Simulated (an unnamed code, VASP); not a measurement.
One calculation of Na2S, two programs

```xyz
3
Lattice="0.0000 3.2508 3.2508 3.2508 0.0000 3.2508 3.2508 3.2508 0.0000" Properties=species:S:1:pos:R:3 pbc="T T T"
Na    1.6254    1.6254    1.6254
Na    4.8762    4.8762    4.8762
S     0.0000    0.0000    0.0000
```

Alike in both runs: functional PBEsol; k mesh 8 × 8 × 8; occupations gaussian, width 0.02 eV; no spin polarisation.

The unnamed code relaxed the structure, and its values are those at the end. VASP's run is a single point on that final structure, the one shown.

|  | VASP | unnamed code |
| --- | --- | --- |
| version | VASP 6.6.1 | unnamed code |
| potentials or method | VASP PAW PBE potentials, release 64 (Na_pv, S) | scalar-relativistic, plane waves, PAW |
| plane-wave cutoff (eV) | 520 | 420 |
| valence electrons in the cell | 20 | 24 |

|  | VASP | unnamed code | unnamed code less VASP |
| --- | --- | --- | --- |
| gap on the k mesh at the Fermi level (eV) | 2.42 | 2.43 | +0.004 |
| least direct gap on the mesh (eV) | 2.42 | 2.43 | +0.004 |
| pressure (GPa) | 0.1 | 0.0 | -0.06 |

The two sets of potentials don't hold the same shells in valence.

Caveats: the PAW data sets were made with another functional, which shifts forces and pressure a little (VASP). A k mesh can miss the band edges.
